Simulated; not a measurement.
Below is the output of a Python script on the Python package of the program (0.2.0) that makes a calculation of the dielectric tensor and Born charges of CaTiO3, space group Cmmm. Write a script that gives it. Use: PBEsol, PAW, cutoff 420 eV, 6×6×6 k-points, fixed occupations.

```yaml
crystal:
  lattice:
    - [2.65100, -2.68300, 0.00000]
    - [2.65100, 2.68300, 0.00000]
    - [0.00000, 0.00000, 3.77700]
  atoms:
    - { symbol: Ca, position: [0.50000, 0.50000, 0.00000] }
    - { symbol: Ti, position: [0.00000, 0.00000, 0.50000] }
    - { symbol: O, position: [0.00000, 0.00000, 0.00000] }
    - { symbol: O, position: [0.00000, 0.50000, 0.50000] }
    - { symbol: O, position: [0.50000, 0.00000, 0.50000] }
```

```console
$ python eps.py
eps_inf
[[6.183 0.    0.   ]
 [0.    6.224 0.   ]
 [0.    0.    6.192]]
Born charge tensor of Ca 0
[[2.588 0.    0.   ]
 [0.    2.584 0.   ]
 [0.    0.    2.585]]
Born charge tensor of Ti 1
[[7.198 0.    0.   ]
 [0.    7.295 0.   ]
 [0.    0.    7.217]]
Born charge tensor of O 2
[[-2.052  0.     0.   ]
 [ 0.    -2.034  0.   ]
 [ 0.     0.    -5.723]]
Born charge tensor of O 3
[[-3.867 -1.873  0.   ]
 [-1.835 -3.922  0.   ]
 [ 0.     0.    -2.04 ]]
Born charge tensor of O 4
[[-3.867  1.873  0.   ]
 [ 1.835 -3.922  0.   ]
 [ 0.     0.    -2.04 ]]
charge neutrality missed by 0.0037 e before the sum rule
```

One script that gives this output:

The script, `eps.py`:
```python
'''High-frequency dielectric tensor and Born charges of CaTiO3.'''

import warnings

import dft as az
from ase import Atoms
import numpy as np

SETTINGS = {
    'cutoff_ev': 420,
    'mesh': (6, 6, 6),
    'filling': 'fixed',
}

warnings.simplefilter('ignore', az.DeckWarning)

atoms = Atoms(
    ['Ca', 'Ti', 'O', 'O', 'O'],
    scaled_positions=[
        (0.5, 0.5, 0.0),
        (0.0, 0.0, 0.5),
        (0.0, 0.0, 0.0),
        (0.0, 0.5, 0.5),
        (0.5, 0.0, 0.5),
    ],
    cell=[
        (2.651, -2.683, 0.0),
        (2.651, 2.683, 0.0),
        (0.0, 0.0, 3.777),
    ],
    pbc=True,
)
catio3 = az.Crystal.from_ase(atoms)

# an insulator: whole occupations
calc = (
    catio3.calculation()
    .functional(az.Functional.PBESOL)
    .pseudopotentials('paw')
    .basis(SETTINGS['cutoff_ev'])
    .kpoints(*SETTINGS['mesh'])
    .occupations(SETTINGS['filling'])
    .dielectric()
)
done = calc.run(threads=1)
response = done.dielectric
eps = np.asarray(response.eps_inf)

print('eps_inf')
print(np.round(eps, 3) + 0.0)
for index, (site, z) in enumerate(zip(done.lattice.sites, response.zstar_e)):
    print('Born charge tensor of', site.symbol, index)
    print(np.round(z, 3) + 0.0)
print(f'charge neutrality missed by {response.zstar_sum_residual_pre_e:.4f} e before the sum rule')
```

What to keep in mind:
- Spin is left out of this run.
- With fixed filling the reported Fermi level is the top filled level among the k-points of the SCF.
- Averages over directions belong to no single polarisation, least of all in layered crystals.
- The starting cell is as deposited in a crystallographic database; the results hold for this polymorph, which needn't be the stable one.
- This is the electronic (clamped-ion) response; a semilocal gap that is too small tends to raise it. The typed mesh is that of the SCF; the response is solved on denser meshes that the run picks.
- Wall time of the script: 120 s on 1 thread of Intel(R) Xeon(R) Processor @ 2.30GHz, with other jobs on the host, peak memory 1.1 GiB.
